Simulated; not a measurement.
Space group P6/mmm (No. 191). a = 4.173 Å, b = 4.173 Å, c = 4.142 Å, α = 90.00°, β = 90.00°, γ = 120.00°
```tsv
atom	site	symmetry	x	y	z
Y	1a	6/mmm	0.0000	0.0000	0.0000
Ga	2d	-6m2	0.3333	0.6667	0.5000
```

Equation of state of this YGa2 structure (not necessarily the ground state), with shape and atoms relaxed at each volume where symmetry leaves them free. It has no gap at any of these volumes. These are results of DFT r2SCAN, scalar-relativistic, plane waves, PAW, not measurements.

Cutoff 500 eV; k points 12×12×10 on the computed 3-atom cell (Γ-centred); Gaussian smearing, width 0.10 eV; no spin polarisation.

```csv
V (Å³/atom),E − E(largest V) (meV/atom),P (GPa)
19.575,3.80,5.56
20.200,-11.95,2.56
20.825,-16.86,0.00
21.450,-12.43,-2.21
22.074,0.00,-4.11
```

Fit a third-order Birch–Murnaghan equation to E(V).

V0 = 20.83 Å³/atom, B0 = 80 GPa, B0' = 4.0.

Wall time of the runs with 3 atoms in the input, where recorded: r2SCAN fixed-volume relaxation (4 runs), 80 s to 2 min each; r2SCAN cell relaxation, 2.4 min. They ran on one thread (processor not recorded). Each time covers all that its run computed. The program was a development build.
